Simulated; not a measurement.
The system is TaNi3.

```
CELL_PARAMETERS angstrom
0.00000 2.55115 3.70454
2.54639 0.00000 3.70454
2.54639 2.55115 0.00000
ATOMIC_POSITIONS crystal
Ta 0.00000 0.00000 0.00000
Ni 0.75000 0.75000 0.75000
Ni 0.25000 0.25000 0.25000
Ni 0.50000 0.50000 0.50000
```

The cell comes from a database or a generator and needn't be the stable form of this composition.

Base run:

```yaml
Program: an electronic-structure code
Functional: PBEsol
Potentials_or_basis: all-electron LAPW, scalar-relativistic
Cutoff: 298 eV (chosen from the basis error)
Basis_error_allowed: 0.002 eV/atom
k_mesh: 8 × 8 × 8
Occupations: fermi-dirac, width 0.05 eV
Spin: collinear spin, ferromagnetic start
Starting_moments: "[0.0, 1.0, 1.0, 1.0] μB"
```

Its results: pressure -2.6 GPa; net moment 0.00 μB per cell.

Question: The run is repeated on the same cell with these changes: functional from PBEsol to LDA. What comes out?

Answer: Pressure -9.7 GPa; net moment 0.00 μB per cell.

LDA binds more tightly than PBEsol, so the same cell stands under less pressure.

Caveats: the starting moments weren't kept.

Wall time of the runs with 4 atoms in the input: LDA band structure, 81 s; PBEsol band structure, 83 s. They ran on 4 threads of Arm Neoverse V2. This isn't a like-for-like benchmark. The hosts were shared with other jobs. The program was a development build.
